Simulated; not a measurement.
**Cu3Pd under changes of volume**

One of the cells (12.503 Å³/atom); the others are scaled copies at fixed shape and fractional positions:

```xyz
4
Lattice="3.6970 0.0000 0.0000 0.0000 3.6970 0.0000 0.0000 0.0000 3.6590" Properties=species:S:1:pos:R:3 pbc="T T T"
Pd    0.0000    0.0000    0.0000
Cu    1.8485    1.8485    0.0000
Cu    1.8485    0.0000    1.8295
Cu    0.0000    1.8485    1.8295
```

```yaml
Program: an electronic-structure code
Functional: PBEsol
Potentials_or_basis: built-in PAW
Cutoff: "420 eV (not typed: the program's choice for these potentials)"
k_mesh: 7 × 7 × 7
Occupations: fermi-dirac, width 0.05 eV
Spin: no spin polarisation
```

```csv
volume (Å³/atom),energy over the lowest point (meV/atom),pressure (GPa)
11.752,10.24,7.5
12.003,1.97,3.2
12.253,0.00,-0.6
12.503,3.59,-3.9
12.753,12.08,-6.9
13.003,?,?
13.253,41.53,-11.7
```

Question: What does the run at 13.003 Å³/atom give?

Answer: Energy over the lowest point 24.90 meV/atom; pressure -9.5 GPa.

Worked out: A Birch-Murnaghan fit of order 3 (a polynomial in V^(-2/3)) to the other rows has its minimum at 12.21 Å³/atom with B0 = V·E''(V) = 177 GPa and B' = 5.0 at fixed shape and positions, which overstates the stiffness. It gives 24.89 meV/atom at 13.003 Å³/atom, against the run's 24.90, and -dE/dV = -9.5 GPa, against -9.5.

Energies are extrapolated to zero smearing.

Caveats: the PAW data sets come from PBE, with cores solved anew for the run's functional, which leaves a small shift of forces and pressure.

Run times: 7 timed runs behind this (PBEsol single point; inputs of 4 atoms) needed 3.1 to 5 s of wall time each (median 3.6 s), on one thread of Intel Xeon at 2.3 GHz. Launch command: `dft run input.yaml --threads 1 --pin off --max-ram 3584MiB --backend cpu --events-out ev --progress --plain --runs-dir out`. The hosts were shared, and the program was a development build.
